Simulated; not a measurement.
Mg2SnO4 (Imma) from a database structure, relaxed with r2SCAN. Space group Imma (No. 74), orthorhombic; conventional cell a = 6.045 Å, b = 6.216 Å, c = 8.597 Å, 11.54 Å³ an atom. Mg has 4 O at 1.99–2.02 Å; Mg has 6 O at 2.09–2.12 Å; Sn has 6 O at 2.03–2.10 Å; O has 2 Mg at 2.02–2.12 Å and 2 Sn at 2.10 Å; O has 3 Mg at 1.99–2.09 Å and 1 Sn at 2.03 Å.

```
Mg Sn O
1.0
    -3.02261    3.10791    4.29862
     3.02261   -3.10791    4.29862
     3.02261    3.10791   -4.29862
Mg Sn O
4 2 8
Direct
  0.11289 0.86289 0.25000
  0.88711 0.13711 0.75000
  0.50000 0.00000 0.00000
  0.50000 0.50000 0.50000
  0.00000 0.50000 0.50000
  0.50000 0.50000 0.00000
  0.74627 0.26285 0.01658
  0.74629 0.26433 0.48196
  0.74627 0.72970 0.48342
  0.28238 0.26433 0.01804
  0.71762 0.73567 0.98196
  0.25371 0.73567 0.51804
  0.25373 0.27030 0.51658
  0.25373 0.73715 0.98342
```

4 runs of the program on this cell differ in the functional (and in the settings that go with it). Levels are in eV from each run's valence top; v1 is the last filled band, c1 the first empty one.

Run A, mean stress -0.8 GPa (compression positive):
```tsv
point	v5	v3	v1	c1	c2	c3
Γ	-0.38	-0.08	0.00	5.20	7.77	9.19
X	-0.64	-0.52	-0.09	7.89	9.46	9.80
F₂	-0.76	-0.42	-0.27	7.91	9.40	9.40
```

Run B, mean stress -0.8 GPa (compression positive):
```tsv
point	v5	v3	v1	c1	c2	c3
Γ	-0.38	-0.08	0.00	4.48	7.02	8.45
X	-0.65	-0.51	-0.08	7.12	8.68	9.05
F₂	-0.76	-0.41	-0.26	7.14	8.62	8.64
```

Run C, mean stress +5.8 GPa (compression positive):
```tsv
point	v5	v3	v1	c1	c2	c3
Γ	-0.37	-0.12	0.00	2.85	5.22	6.70
X	-0.72	-0.47	-0.03	5.30	6.66	7.26
F₂	-0.81	-0.41	-0.21	5.30	6.61	6.89
```

Run D, mean stress 0.0 GPa (compression positive):
```tsv
point	v5	v3	v1	c1	c2	c3
Γ	-0.40	-0.09	-0.01	3.46	5.90	7.47
X	-0.73	-0.48	-0.03	5.95	7.42	7.99
F₂	-0.81	-0.41	-0.21	5.96	7.37	7.59
```

**Question.** Match the runs to PBE, r2SCAN, HSE06, PBE0.

**Answer.** A is PBE0, B is HSE06, C is PBE, D is r2SCAN. In order of the gap: PBE 2.85, r2SCAN 3.46, HSE06 4.48, PBE0 5.20 eV. The stress vanishes for r2SCAN, which relaxed the cell.

No spin polarisation and no zero-point or thermal motion.

No spin-orbit coupling is included; it can move band edges with weight on the heavy atoms by tenths of an eV.

The program warns that its thresholds are loose for a hybrid's stress.

The meshes of the hybrids are coarse, so their gaps aren't converged to the digits shown.

Wall-clock times with 14 atoms in the input: PBE band structure, 12 s; r2SCAN single point, 14 s; PBE relaxation, 25 s; r2SCAN relaxation, 33 s; HSE06 single point, 1.8 min; PBE0 single point, 1.8 min. They ran on one NVIDIA H100 GPU, with 2 threads of AMD EPYC 7R13 (Zen 3). Each time covers all that its run computed. The hosts were shared, so the times are rough. The program was a development build.
